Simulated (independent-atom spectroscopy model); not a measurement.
## Tl₂SnAs₂S₆: ion backscattering

Material: Tl₂SnAs₂S₆, density 5.217 g/cm³ (from a cell in the Crystallography Open Database). Simulated ion backscattering from a thin film (Rutherford cross sections with L'Ecuyer screening, mean atomic weights, no energy loss or resonances); ideal resolution, and atoms about as light as the ion give no peak.

Conditions: 2 MeV ⁴He ions, scattering angle 160°.

```
energy (keV)  assignment  relative intensity  kinematic factor  cross section (b/sr)
        1229           S                11.5            0.6145                 0.342
        1625          As                16.7            0.8126                  1.48
        1755          Sn                19.2            0.8773                  3.40
        1854          Tl               100.0            0.9268                  8.87
```

Problem. How do the shares of the listed intensity compare with the atomic fractions?

Solution. Tl: 67.8 % of the intensity, 18.2 % of the atoms; Sn: 13.0 % of the intensity, 9.1 % of the atoms; As: 11.3 % of the intensity, 18.2 % of the atoms; S: 7.8 % of the intensity, 54.5 % of the atoms. The Rutherford cross section grows roughly as Z².
